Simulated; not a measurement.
LaSe:

```
La Se
1.0
     0.00000    3.03000    3.03000
     3.03000    0.00000    3.03000
     3.03000    3.03000    0.00000
La Se
1 1
Direct
  0.00000 0.00000 0.00000
  0.50000 0.50000 0.50000
```

```yaml
Program: an electronic-structure code
Task: relaxation of cell and atoms
Functional: revPBE
Potentials_or_basis: built-in PAW
Cutoff: "420 eV (not typed: the program's choice for these potentials)"
k_mesh: 8 × 8 × 8
Occupations: fermi-dirac, width 0.05 eV
Spin: no spin polarisation
```

At the start: volume 27.82 Å³/atom.

Q: How do energy, volume and symmetry change on relaxing?

A: It ends after 5 steps and the volume is 29.00 Å³/atom (+4.3 %); space group Fm-3m (No. 225, to 0.05 Å).

Step by step:
| step | energy change (eV) | largest force (eV/Å) | volume (Å³) |
| --- | --- | --- | --- |
| 1 | 0.0000 | 0.0000 | 55.64 |
| 2 | -0.0030 | 0.0000 | 60.40 |
| 3 | -0.0211 | 0.0000 | 58.20 |
| 4 | -0.0212 | 0.0000 | 58.01 |
| 5 | -0.0213 | 0.0000 | 58.01 |

Final structure:
```yaml
crystal:
  lattice:
    - [0.00000, 3.07248, 3.07248]
    - [3.07248, 0.00000, 3.07248]
    - [3.07248, 3.07248, 0.00000]
  atoms:
    - { symbol: La, position: [0.00000, 0.00000, 0.00000] }
    - { symbol: Se, position: [0.50000, 0.50000, 0.50000] }
```

Caveat: the plane-wave basis is chosen anew once the cell has moved, so the energies of steps on either side of that aren't comparable; the PAW data sets come from PBE, with cores solved anew for the run's functional, which leaves a small shift of forces and pressure.

Time and hardware: the revPBE cell relaxation behind this (2 atoms in its input) took 4 s of wall time on 2 threads of Intel Xeon Platinum 8488C (Sapphire Rapids), with a peak memory of 0.45 GiB. Launch command: `dft run input.yaml --threads 2 --pin off --max-ram 5632MiB --backend cpu --events-out ev --progress --plain --runs-dir out`. The host was shared, and the program was a development build.
